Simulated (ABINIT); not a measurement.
Runs of ABINIT 10.8.3 (patched build) on TaP. It takes space group I4_1md (No. 109, tetragonal). The conventional cell has a = 3.325 Å, b = 3.325 Å, c = 11.401 Å, α = 90.00°, β = 90.00°, γ = 90.00°. Ta (site symmetry 2mm) is surrounded by 6 P at 2.53 to 2.54 Å. P (site symmetry 2mm) has 6 Ta at 2.53 to 2.54 Å as nearest neighbours. The cell is a database's computed one.

```tsv
potentials or basis	cutoff (eV)	fine-grid cutoff	mesh quality	gap on the mesh (eV)	pressure (GPa)	largest force (eV/Å)
SPMS NC PBE v1.0	490	-	coarse	none	1.7	0.01
PseudoDojo NC SR PBE v0.5 standard	789	-	coarse	none	1.8	0.01
JTH PAW PBE v2.0	544	1088.46 eV	coarse	none	1.6	0.02
unnamed-code NC PBE	1007	-	coarse	none	1.7	0.02
SG15 NC PBE v1.2	816	-	not flagged	(a)	2.0	0.02
PseudoDojo NC SR PBE v0.4.1 standard	789	-	coarse	none	1.8	0.01
```

Alike in all rows: task single point; level PBE; no spin polarisation; cell as given; k mesh 7 × 7 × 7; smearing fermi-dirac 0.05 eV.

Task: Fill in the values left out.

Result: (a) 0.02.

Caveats: some runs use coarse meshes; spin-orbit coupling is left out, which moves the levels of the heavy elements (some runs); an odd mesh through Γ misses points on the zone boundary, where band edges often lie (some runs).

A k mesh can miss the band edges, and the runs leave out spin-orbit coupling on Ta.

A gap of «none» marks a metal or a gap under the smearing width.

The runs don't all hold the same shells in valence.

Time and hardware: 6 timed runs behind this (PBE single point; inputs of 4 atoms) needed 1.8 to 13 min of wall time each (median 3.8 min), on one thread of Arm Neoverse V1. Launch command: `abinit run.abi > log 2>&1`. The hosts were shared, so the times are rough.
